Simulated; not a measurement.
An inverse problem

Cell vectors (Å):

```
-1.6222  1.6222  2.4965
 1.6222 -1.6222  2.4965
 1.6222  1.6222 -2.4965
```

```csv
atom,a,b,c
X,0.0000,0.0000,0.0000
```

Computed with r²SCAN, all-electron LAPW, scalar-relativistic. k mesh 14×14×14, fine mesh 24×24×24, Fermi-Dirac smearing of 0.080 eV, lines of 0.1 eV, Drude damping 0.1 eV.

Independent-particle optical response of a crystal from Kohn-Sham bands on the fine mesh with a Drude term, no local fields or excitons; Cartesian axes as in the cell vectors.

- Fine mesh: 24, 24, 24
- Line width: 0.1 eV
- Drude damping: 0.1 eV
- Further gaussian width: 0.3 eV

```tsv
photon energy (eV)	dielectric imag xx
0.8	64.36
1.6	34.01
2.4	10.93
3.2	4.17
4	2.01
4.8	1.1
5.6	0.67
6.4	0.43
7.2	0.28
8	0.19
8.8	0.14
9.6	0.11
10.4	0.08
11.2	0.06
12	0.05
12.8	0.05
13.6	0.04
14.4	0.05
15.2	0.29
16	0.42
16.8	0.42
17.6	0.43
18.4	0.47
19.2	0.5
20	0.5
```

Problem. All X atoms are one element. Which one was computed?

Solution. In; the crystal is In (I4/mmm).

Keep in mind: filled d bands lie too high at this level, so their transitions start too early; these sums move with the mesh, by several per cent and more for small sheets; spectra summed at the mesh points alone.

Run time: the r2SCAN band structure behind this needed 74 s of wall time on one thread of AMD EPYC 9R45 (Zen 5), with a peak memory of 0.67 GiB. Command: `dft run input.yaml --threads 1 --pin off --max-ram 3072MiB --backend cpu --events-out ev --progress --plain --runs-dir out`. The host was shared, and the program was a development build.
